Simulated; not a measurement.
**MoS2: a single-point run**

Wanted: a converged single-point run for MoS2, and a check of what comes out. The structure is shown as the input types it.

The COD entry's cell or inner coordinates are ideal or old and differ from later refinements, so a difference from it is no clean test against experiment.

Method: density functional or hybrid calculation with the settings of its input, plane waves (as first typed).

3 further runs of the same task are left out: 3 that didn't finish.

**1. The starting structure**

It takes space group R-3m (No. 166, trigonal). The conventional cell has a = 3.193 Å, b = 3.193 Å, c = 18.231 Å, α = 90.00°, β = 90.00°, γ = 120.00°. Mo (site symmetry -3m) has 6 S at 2.42 Å as nearest neighbours. S (site symmetry 3m) is surrounded by 3 Mo at 2.42 Å.

As a file:

```xyz
3
Lattice="1.5965 0.9218 6.0769 -1.5965 0.9218 6.0769 0.0000 -1.8435 6.0769" Properties=species:S:1:pos:R:3 pbc="T T T"
Mo    0.0000    0.0000    0.0000
S     0.0000    0.0000   13.7201
S     0.0000    0.0000    4.5107
```

**2. The run**

File input.yaml:

```yaml
crystal:
  lattice:
    - [1.5965458369, 0.9217661687, 6.076940182]
    - [-1.5965458369, 0.9217661687, 6.076940182]
    - [0.0, -1.8435323375, 6.076940182]
  atoms:
    - { symbol: Mo, position: [0.0, 0.0, 0.0] }
    - { symbol: S, position: [0.7525772587, 0.7525772587, 0.7525772587] }
    - { symbol: S, position: [0.2474227413, 0.2474227413, 0.2474227413] }
kpoints:
  mp_grid: { grid: [6, 6, 6] }
hamiltonian:
  xc: pbesol
scf:
  occupations: { method: fermi_dirac, width: 0.02 }
  n_extra_bands: 4
  max_iter: 85
output:
  forces: true
  stress: true
  eigenvalues: true
basis:
  ecutrho_ratio: 1
```

Started as:

```
$ dft run input.yaml --threads 4 --pin off --max-ram 3686MiB --backend cpu --events-out ev --progress --plain --runs-dir out
```

**Question.** How will this run end, and is anything wrong with its input?

This run ends as converged, with warnings (cutoff below recommended). Its log warns: «basis.ecutrho_ratio = 1 (ecutrho = 420 eV) is below the records' recommended 1680 eV»

The suspect setting: basis.ecutrho_ratio is 1. The grid or cutoff for the density and potential is too coarse for the wavefunction basis: a density holds Fourier components up to twice the waves' wavevector.

Run again and compare: delete basis.ecutrho_ratio (the default then holds).

Of two timed runs behind this (inputs of 3 atoms), the shorter needed 1.8 s of wall time and the longer 2.4 s, on 4 threads (processor not recorded). Of these: PBEsol single point, 2.4 s. The program was a development build.
